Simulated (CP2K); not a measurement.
## CsAu under changes of volume

One of the cells (38.600 Å³/atom); the others are scaled copies at fixed shape and fractional positions:

```xyz
2
Lattice="4.2580 0.0000 0.0000 0.0000 4.2580 0.0000 0.0000 0.0000 4.2580" Properties=species:S:1:pos:R:3 pbc="T T T"
Au    0.0000    0.0000    0.0000
Cs    2.1290    2.1290    2.1290
```

```yaml
Program: CP2K 2026.2
Functional: PBEsol
Potentials_or_basis: POTENTIAL_UZH Au GTH-PBE-q11, Cs GTH-PBE-q9; TZVP-MOLOPT-PBE-GTH basis
Density_cutoff: 6803 eV
k_mesh: 6 × 6 × 6
Occupations: fermi-dirac, width 0.05 eV
Spin: no spin polarisation
```

| volume (Å³/atom) | energy over the lowest point (meV/atom) | pressure (GPa) | gap on the mesh (eV) |
| --- | --- | --- | --- |
| 36.284 | 1.70 | 0.5 | 0.66 |
| 37.056 | 0.09 | 0.2 | 0.69 |
| 37.828 | 0.00 | -0.1 | 0.73 |
| 38.600 | ? | ? | ? |
| 39.372 | 3.63 | -0.6 | 0.79 |
| 40.144 | 7.05 | -0.8 | 0.83 |
| 40.916 | 11.37 | -1.0 | 0.86 |

Q: What does the run at 38.600 Å³/atom give?

A: Energy over the lowest point 1.23 meV/atom; pressure -0.4 GPa; gap on the mesh 0.76 eV.

Worked out: A Birch-Murnaghan fit of order 3 (a polynomial in V^(-2/3)) to the other rows has its minimum at 37.49 Å³/atom with B0 = V·E''(V) = 14.1 GPa and B' = 5.3. It gives 1.23 meV/atom at 38.600 Å³/atom, against the run's 1.23, and -dE/dV = -0.4 GPa, against -0.4. A straight line through the other rows of the gap, of slope 1.68 eV per unit of ln V, gives 0.76 eV, against the run's 0.76.

Energies are extrapolated to zero smearing.

Caveats: with these potentials and basis sets, volumes of gold and of layered tellurides can stand 1.5 % and more from those of plane-wave programs; the potentials were made for another functional, which shifts forces and pressure; spin-orbit coupling is left out, which moves the levels of the heavy elements; the basis of atomic orbitals isn't converged, which shifts pressures, moduli and gaps.

A mesh can miss the band edges.

Timing: 7 timed runs behind this (PBEsol single point; inputs of 2 atoms) took 23 to 46 s of wall time each (median 28 s), on one thread of AMD EPYC 7R43 (Zen 3). Launch command: `OMP_NUM_THREADS=1 cp2k.psmp -i csau_eos.inp -o csau_eos.out`. The hosts were shared, so the times are rough.
